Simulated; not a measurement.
**Mo2N: how the plane-wave cutoff moves the results**

Computed with an electronic-structure code, DFT PBE, scalar-relativistic, plane waves, PAW.

```yaml
crystal:
  lattice:
    - [-2.10000, 2.10000, 4.00000]
    - [2.10000, -2.10000, 4.00000]
    - [2.10000, 2.10000, -4.00000]
  atoms:
    - { symbol: Mo, position: [0.25800, 0.25800, 0.00000] }
    - { symbol: Mo, position: [0.00800, 0.50800, 0.50000] }
    - { symbol: Mo, position: [0.49200, 0.99200, 0.50000] }
    - { symbol: Mo, position: [0.74200, 0.74200, 0.00000] }
    - { symbol: N, position: [0.00000, 0.00000, 0.00000] }
    - { symbol: N, position: [0.75000, 0.25000, 0.50000] }
```

```json
{"Γ-centred k-mesh": "12×12×12", "occupation rule": "Gaussian smearing, 0.1 eV", "spin treatment": "unpolarised", "valence charge of the PAW sets": "Mo 14, N 5"}
```

The atoms are held and the plane-wave cutoff is swept. Energies are extrapolated to zero smearing and count from the reference run, 850 eV. The cell isn't necessarily relaxed at this level. Pressure is positive in compression and holds a correction for the finite cutoff (Pulay stress).

Times are rough; the reference took 56 s on 1 thread of Arm Neoverse V1 (shared host), peak memory 1 GiB.

Task: One run gave ΔE = 2.63 meV/atom and P = 10.62 GPa. Which plane-wave cutoff did it use, of 150, 200, 250, 300, 350, 380, 420, 460, 520, 600, 700?

Result: 420 eV. All runs:

```tsv
cutoff (eV)	ΔE (meV/atom)	P (GPa)	largest change of a force component (eV/Å)	plane waves at Γ	wall time (s)
150	15570	13.62	3.895	287	9.2
200	3298	19.34	0.077	445	10
250	662	7.12	0.269	639	12
300	135	10.11	0.001	803	14
350	24.0	10.72	0.003	1041	17
380	8.86	10.63	0.000	1209	19
420	2.63	10.62	0.000	1345	38
460	0.90	10.62	0.000	1597	27
520	0.39	10.62	0.000	1895	30
600	0.21	10.61	0.000	2355	36
700	0.08	10.61	0.000	2969	48
850	0.00	10.61	0.000	3999	56
```